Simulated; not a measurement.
# ZnSiAs2: short molecular dynamics of a 8-atom cell, part 2 of 2

Aim: follow the atoms of ZnSiAs2 (database structure) in time, from their lattice sites. Runs: PBEsol, 20 steps of 1 fs under a Langevin thermostat at 1300 K; r2SCAN, 40 steps of 2 fs under a Langevin thermostat at 450 K. The cell is a 1×1×1 supercell of the structure relaxed with r2SCAN.

Plane waves. Earlier steps stand in the parts before.

## (7) The trajectory

The run was stopped at its time limit after 17 steps, short of the number asked for. What follows covers the steps that were done.

The trajectory, every 2 steps (energies from step 0); msd is the mean square displacement from the start, the centre of mass held:

```csv
time (fs),T (K),potential energy change (meV/atom),msd Zn (Å²),msd Si (Å²),msd As (Å²)
0.0,394,0.0,0.000,0.000,0.000
4.0,397,1.7,0.000,0.000,0.000
8.0,419,6.4,0.002,0.002,0.001
12.0,430,13.6,0.004,0.004,0.001
16.0,346,21.9,0.007,0.006,0.002
20.0,318,29.4,0.010,0.008,0.004
24.0,360,36.7,0.013,0.009,0.005
28.0,315,43.9,0.017,0.009,0.007
32.0,342,49.5,0.020,0.009,0.009
34.0,318,51.9,0.022,0.009,0.011
```

time (fs), T (K) and a bar:
```
      0.0        394 ####################
      2.0        393 ####################
      4.0        397 #####################
      6.0        391 ####################
      8.0        419 ###########################
     10.0        406 ########################
     12.0        430 ##############################
     14.0        380 #################
     16.0        346 ########
     18.0        315 
     20.0        318 #
     22.0        332 ####
     24.0        360 ############
     26.0        363 ############
     28.0        315 
     30.0        345 ########
     32.0        342 #######
     34.0        318 #
```

## (8) Positions and forces

Positions (Å) and forces (eV/Å):

```xyz
8
Lattice="-2.802 2.802 5.465 2.802 -2.802 5.465 2.802 2.802 -5.465" Properties=species:S:1:pos:R:3:forces:R:3 pbc="T T T" time_fs=4.0 T=397 dE=0.0133
Zn   -0.012    0.008   -0.011    0.117    0.021    0.065
Zn    0.008    2.785    2.747   -0.091    0.103   -0.117
Si   -0.007    0.026    5.472    0.129   -0.330   -0.036
Si    2.810   -0.006    2.744   -0.094    0.057   -0.203
As    1.339    1.406    6.828    0.021   -0.030    0.118
As    1.400   -1.338    4.087   -0.138    0.244    0.202
As    1.401    4.133   -1.367   -0.085    0.067    0.050
As    1.468    1.410    1.374    0.140   -0.132   -0.079
8
Lattice="-2.802 2.802 5.465 2.802 -2.802 5.465 2.802 2.802 -5.465" Properties=species:S:1:pos:R:3:forces:R:3 pbc="T T T" time_fs=8.0 T=419 dE=0.0510
Zn   -0.023    0.013   -0.026    0.220    0.053    0.173
Zn    0.016    2.769    2.758   -0.191    0.209   -0.193
Si   -0.017    0.054    5.476    0.255   -0.653    0.021
Si    2.815   -0.017    2.753   -0.166    0.152   -0.339
As    1.349    1.412    6.825    0.024   -0.077    0.209
As    1.395   -1.348    4.082   -0.246    0.477    0.319
As    1.400    4.137   -1.365   -0.194    0.099    0.018
As    1.460    1.417    1.384    0.298   -0.260   -0.208
8
Lattice="-2.802 2.802 5.465 2.802 -2.802 5.465 2.802 2.802 -5.465" Properties=species:S:1:pos:R:3:forces:R:3 pbc="T T T" time_fs=12.0 T=430 dE=0.1088
Zn   -0.033    0.018   -0.041    0.300    0.085    0.289
Zn    0.026    2.753    2.770   -0.317    0.323   -0.231
Si   -0.028    0.076    5.483    0.348   -0.891    0.061
Si    2.818   -0.030    2.763   -0.199    0.285   -0.457
As    1.359    1.417    6.822    0.011   -0.116    0.285
As    1.390   -1.356    4.077   -0.347    0.665    0.436
As    1.397    4.143   -1.362   -0.276    0.074   -0.017
As    1.449    1.425    1.398    0.480   -0.425   -0.366
8
Lattice="-2.802 2.802 5.465 2.802 -2.802 5.465 2.802 2.802 -5.465" Properties=species:S:1:pos:R:3:forces:R:3 pbc="T T T" time_fs=16.0 T=346 dE=0.1748
Zn   -0.041    0.025   -0.053    0.361    0.106    0.379
Zn    0.037    2.739    2.779   -0.480    0.420   -0.215
Si   -0.035    0.092    5.494    0.382   -1.024    0.046
Si    2.820   -0.043    2.770   -0.210    0.408   -0.539
As    1.371    1.419    6.821   -0.026   -0.135    0.343
As    1.384   -1.363    4.070   -0.402    0.815    0.560
As    1.392    4.148   -1.359   -0.300    0.028   -0.027
As    1.439    1.435    1.413    0.674   -0.617   -0.548
8
Lattice="-2.802 2.802 5.465 2.802 -2.802 5.465 2.802 2.802 -5.465" Properties=species:S:1:pos:R:3:forces:R:3 pbc="T T T" time_fs=22.0 T=332 dE=0.2649
Zn   -0.049    0.040   -0.072    0.431    0.066    0.501
Zn    0.055    2.719    2.782   -0.746    0.559   -0.052
Si   -0.032    0.105    5.502    0.318   -1.117    0.078
Si    2.825   -0.061    2.765   -0.246    0.563   -0.460
As    1.395    1.419    6.824   -0.097   -0.159    0.301
As    1.371   -1.371    4.064   -0.385    0.985    0.600
As    1.387    4.153   -1.353   -0.318   -0.043   -0.086
As    1.423    1.443    1.431    1.044   -0.855   -0.883
8
Lattice="-2.802 2.802 5.465 2.802 -2.802 5.465 2.802 2.802 -5.465" Properties=species:S:1:pos:R:3:forces:R:3 pbc="T T T" time_fs=26.0 T=363 dE=0.3228
Zn   -0.052    0.053   -0.086    0.458    0.014    0.605
Zn    0.065    2.709    2.785   -0.929    0.634    0.076
Si   -0.026    0.103    5.505    0.201   -1.057    0.076
Si    2.829   -0.073    2.754   -0.288    0.656   -0.315
As    1.412    1.416    6.826   -0.136   -0.168    0.216
As    1.364   -1.376    4.059   -0.336    1.095    0.590
As    1.381    4.158   -1.350   -0.254   -0.174   -0.096
As    1.413    1.445    1.446    1.283   -1.000   -1.152
8
Lattice="-2.802 2.802 5.465 2.802 -2.802 5.465 2.802 2.802 -5.465" Properties=species:S:1:pos:R:3:forces:R:3 pbc="T T T" time_fs=30.0 T=345 dE=0.3748
Zn   -0.058    0.070   -0.098    0.518   -0.084    0.699
Zn    0.071    2.704    2.787   -1.083    0.662    0.176
Si   -0.019    0.092    5.511    0.069   -0.899    0.019
Si    2.833   -0.084    2.739   -0.331    0.728   -0.127
As    1.428    1.411    6.828   -0.182   -0.180    0.119
As    1.354   -1.383    4.055   -0.261    1.227    0.545
As    1.376    4.163   -1.349   -0.186   -0.327   -0.064
As    1.404    1.446    1.460    1.456   -1.127   -1.368
8
Lattice="-2.802 2.802 5.465 2.802 -2.802 5.465 2.802 2.802 -5.465" Properties=species:S:1:pos:R:3:forces:R:3 pbc="T T T" time_fs=34.0 T=318 dE=0.4151
Zn   -0.065    0.088   -0.108    0.560   -0.188    0.768
Zn    0.072    2.703    2.792   -1.183    0.630    0.232
Si   -0.016    0.079    5.515   -0.026   -0.709    0.012
Si    2.833   -0.093    2.726   -0.360    0.745    0.017
As    1.444    1.405    6.830   -0.296   -0.168    0.007
As    1.339   -1.385    4.054   -0.141    1.312    0.488
As    1.368    4.165   -1.350   -0.127   -0.428   -0.012
As    1.394    1.445    1.471    1.572   -1.195   -1.512
```

## (9) Results

This closing draws on all 2 parts.

| quantity | value |
| --- | --- |
| run 1: length | 20 steps of 1 fs |
| run 1: temperature, first and last step | 1138 and 446 K |
| run 1: temperature, second half | mean 577 K, from 397 to 905 K |
| run 1: potential energy, second half | +93 meV/atom from this run's first step |
| run 1: mean square displacement, second half | Si 0.029, As 0.006, Zn 0.004 Å² |
| run 2: length | 17 steps of 2 fs, cut short |
| run 2: temperature, first and last step | 394 and 318 K |
| run 2: temperature, second half | mean 334 K, from 315 to 363 K |
| run 2: potential energy, second half | +40 meV/atom from this run's first step |
| run 2: mean square displacement, second half | Zn 0.015, Si 0.009, As 0.006 Å² |

Run 1: Against a set 1300 K the second half averages 577 K, going from 905 to 446 K over that half; 93 meV/atom has gone into potential energy, and a thermostat that acts over some 100 fs has not made it up in 20 fs. The farthest move is 0.22 Å, against a mean nearest distance of 2.4 Å at the start: no atom has changed site so far. Run 2: Against a set 450 K the second half averages 334 K with a spread of 18 K (in equilibrium 8 atoms would scatter by about 130 K, over a far longer run); 40 meV/atom has gone into potential energy, and a thermostat that acts over some 100 fs has not made it up in 34 fs. The farthest move is 0.16 Å, against a mean nearest distance of 2.4 Å at the start: no atom has changed site so far. The run was cut short, and these figures cover the steps done. 34 fs on 8 atoms is far too short and small for converged averages.

Time and hardware: of two timed runs behind this (inputs of 8 atoms; 1 unconverged or failed), the shorter lasted 3.5 min of wall time and the longer 7.6 min, on 4 threads of Arm Neoverse N1. Launch command: `dft run input.yaml --threads 4 --pin off --max-ram 4608MiB --backend cpu --events-out ev --progress --plain --runs-dir out`. The hosts were shared, so the times are rough. The program was a development build.
